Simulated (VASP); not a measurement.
Runs of VASP 6.6.1 on VH2. It takes space group Fm-3m (No. 225, cubic). Conventional cell: a = 4.210 Å, b = 4.210 Å, c = 4.210 Å, α = 90.00°, β = 90.00°, γ = 90.00°. V (site symmetry m-3m) is surrounded by 8 H at 1.82 Å. H (site symmetry -43m) has 4 V at 1.82 Å as nearest neighbours. 

| task | spin | cell | k mesh | cutoff (eV) | smearing | gap on the mesh (eV) | pressure (GPa) | relaxed volume (Å³/atom) |
| --- | --- | --- | --- | --- | --- | --- | --- | --- |
| single point | off | Fm-3m, 6.22 Å³/atom | 16 × 16 × 16 | 520 | gaussian 0.1 eV | none | (a) | - |
| single point | collinear, typed start | Fm-3m, 6.49 Å³/atom | 8 × 8 × 8 | 520 | gaussian 0.1 eV | none | -6.7 | - |
| relaxation of cell and atoms | off | relaxed from: cell and atoms relaxed tightly for response | 16 × 16 × 16 | 600 | fermi-dirac 0.15 eV | none | 0.0 | 6.25 |
| relaxation of cell and atoms | off | relaxed | 16 × 16 × 16 | 600 | gaussian 0.1 eV | none | 0.0 | 6.22 |
| single point | off | cell and atoms relaxed tightly for response | 16 × 16 × 16 | 520 | fermi-dirac 0.15 eV | none | 0.0 | - |

Alike in all rows: level PBE; potentials or basis VASP PAW PBE potentials, release 64 (V_sv, H).

Q: Estimate the missing entries.

A: (a) 0.1.

A gap of «none» marks a metal or a gap under the smearing width.

Wall-clock times with 3 atoms in the input: PBE single point (3 runs), 16 to 20 s each; PBE cell relaxation (2 runs), 25 to 32 s each. They ran on one MPI rank of Intel Xeon Platinum 8488C (Sapphire Rapids). Launch command: `mpirun -np 1 vasp_std > vasp.out`. This isn't a like-for-like benchmark. The hosts were shared with other jobs, which can slow a run.
